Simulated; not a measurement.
# ZrOs: checking dH/dP = V

The calculation used DFT r2SCAN, scalar-relativistic, plane waves, PAW. Run with 500 eV cutoff, 14×14×14 k-mesh, Gaussian smearing of 0.10 eV, no spin polarisation.

Reference structure (relaxed):

```xyz
2
Lattice="3.2729 0.0000 0.0000 0.0000 3.2729 0.0000 0.0000 0.0000 3.2729" Properties=species:S:1:pos:R:3 pbc="T T T"
Zr    1.6365    1.6365    1.6365
Os    0.0000    0.0000    0.0000
```

Cell and atoms were relaxed at each target pressure within the start's symmetry (Pm-3m), at zero temperature; other phases can be more stable under pressure. H = E + PV with P the target; E is the free energy at the smearing used, whose derivative the pressure is, per atom and counted from zero pressure.

Spin–orbit coupling is left out, which can shift energies with elements as heavy as these.

```tsv
P (GPa)	V (Å³/atom)	E − E0 (meV)	H − H0 (meV)
0	17.530	0.0	0.0
3	17.296	2.2	326.0
8	16.940	14.3	860.1
15	16.501	45.6	1590.5
30	15.712	155.0	3097.0
60	14.523	482.3	5921.1
```

Task: Thermodynamics gives dH/dP = V along a relaxed path. Integrate V over P by the trapezoid rule and compare with the computed enthalpies.

Result: With 1 eV/Å³ = 160.22 GPa, each step adds the mean volume times ΔP / 160.22:
| P (GPa) | ∫V dP (meV) | H − H0 (meV) | difference (meV) |
| --- | --- | --- | --- |
| 3 | 326.1 | 326.0 | 0.0 |
| 8 | 860.3 | 860.1 | 0.1 |
| 15 | 1590.8 | 1590.5 | 0.3 |
| 30 | 3098.7 | 3097.0 | 1.7 |
| 60 | 5929.4 | 5921.1 | 8.3 |

V(P) curves upward, so the trapezoid rule runs high; integrating a smooth curve through the same points (P as a polynomial of degree 4 in ln V) puts that excess at about 8.0 meV at 60 GPa, against the 8.3 meV found.

Task: At 60 GPa, how much of the enthalpy change is stored energy and how much is the PV term?

Result: E rises by 482 meV/atom and PV is 60 × 14.523 / 160.22 = 5439 meV/atom, so PV makes 92 % of ΔH. So between rival structures at high pressure a small difference in volume can outweigh the difference in energy: 1 % of this volume is worth 54.4 meV/atom at this pressure.

Task: What bulk modulus do the lowest pressures give?

Result: From the pressures that the runs reached, -3.01 GPa (17.782 Å³) and 3.00 GPa (17.296 Å³), B = −ΔP/Δln V = 6.01 / 0.0277 = 217 GPa, a mean over that range.

Run times: 7 of the runs behind this (inputs of 2 atoms) took 25 to 77 s of wall time each (median 28 s), on one thread of Arm Neoverse N1 or Arm Neoverse V2. Among them: r2SCAN cell relaxation, 77 s. Launch command: `dft run input.yaml --threads 1 --pin off --max-ram 2560MiB --backend cpu --events-out ev --progress --plain --runs-dir out`. The hosts were shared with other jobs. The program was a development build.
